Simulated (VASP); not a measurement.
Wanted: the native input for a VASP 6.6.1 run.

```yaml
Task: relaxation of cell and atoms
Functional: PBE
Potentials_or_basis: VASP PAW PBE potentials, release 64 (Si, O)
Cutoff: 600 eV
k_mesh: 6 × 6 × 5
Occupations: gaussian, width 0.03 eV
Spin: no spin polarisation
Further_INCAR_settings: ALGO = Normal; EDIFF = 1e-07; IBRION = 2; EDIFFG = -0.005; NSW = 90; ISIF = 3
```

The structure of SiO2 (Quartz) lies in POSCAR:

```
SiO2                                    
1.0
    5.0145681526     -0.0000000000     -0.0000000000
   -2.5072840763      4.3427434091      0.0000000000
   -0.0000000000     -0.0000000000      5.5003287884
  Si              O             
     3     6
Direct
     0.5249059628293407    0.0000000000000000    0.3333333332999970
     0.9999999999999999    0.5249059628293404    0.6666666667000030
     0.4750940371706597    0.4750940371706597    0.0000000000000000
     0.1565124021346595    0.4145527879856773    0.8736575673085438
     0.5854472120143236    0.7419596141489826    0.2069909006085410
     0.2580403858510168    0.8434875978653399    0.5403242340085468
     0.4145527879856771    0.1565124021346602    0.1263424326914561
     0.7419596141489820    0.5854472120143225    0.7930090993914591
     0.8434875978653409    0.2580403858510171    0.4596757659914533
```

The input as run:

INCAR

```
PREC     = Accurate       # precision mode
ENCUT    = 600            # plane-wave cutoff, eV
EDIFF    = 1E-7           # SCF threshold, eV
ISMEAR   = 0              # smearing method
SIGMA    = 0.03           # smearing width, eV
LREAL    = F              # projectors in reciprocal space
LASPH    = T              # aspherical terms in the spheres
NELM     = 80             # most SCF steps
ALGO     = Normal         # electronic algorithm
ISIF     = 3              # what is computed and relaxed
LWAVE    = F              # write WAVECAR
LCHARG   = F              # write CHGCAR
GGA      = PE             # functional
IBRION   = 2              # ionic algorithm
NSW      = 90             # ionic steps
EDIFFG   = -0.005         # ionic threshold
KPAR     = 4
```

KPOINTS

```
regular mesh
0
Gamma
  6 6 5
```

Potentials or basis: VASP PAW PBE potentials, release 64 (Si, O).

The run is started by

```sh
$ cat potpaw_PBE.64/Si/POTCAR potpaw_PBE.64/O/POTCAR > POTCAR
$ mpirun -np 4 vasp_std > vasp.out
```

It gave:

```json
{
  "Relaxed volume": "13.30 Å³/atom",
  "Relaxed cell": "a = 5.013 Å, b = 5.013 Å, c = 5.501 Å, α = 90.00°, β = 90.00°, γ = 120.00°",
  "Space group after relaxing (to 0.05 Å)": "P3_121 (No. 152)",
  "Energy gained by relaxing": "0.0 meV/atom",
  "Ionic steps": "4",
  "Pressure after relaxing": "0.0 GPa",
  "Largest force after relaxing": "0.004 eV/Å",
  "Band gap on the k mesh": "5.70 eV, indirect (least direct gap 6.02 eV)"
}
```

Caveat: an odd mesh through Γ misses points on the zone boundary, where band edges often lie.

It took 2.3 min on 4 MPI ranks on Intel(R) Xeon(R) Platinum 8175M CPU @ 2.50GHz (Skylake/Cascade Lake), on a shared host, peak memory 0.31 GiB a rank.
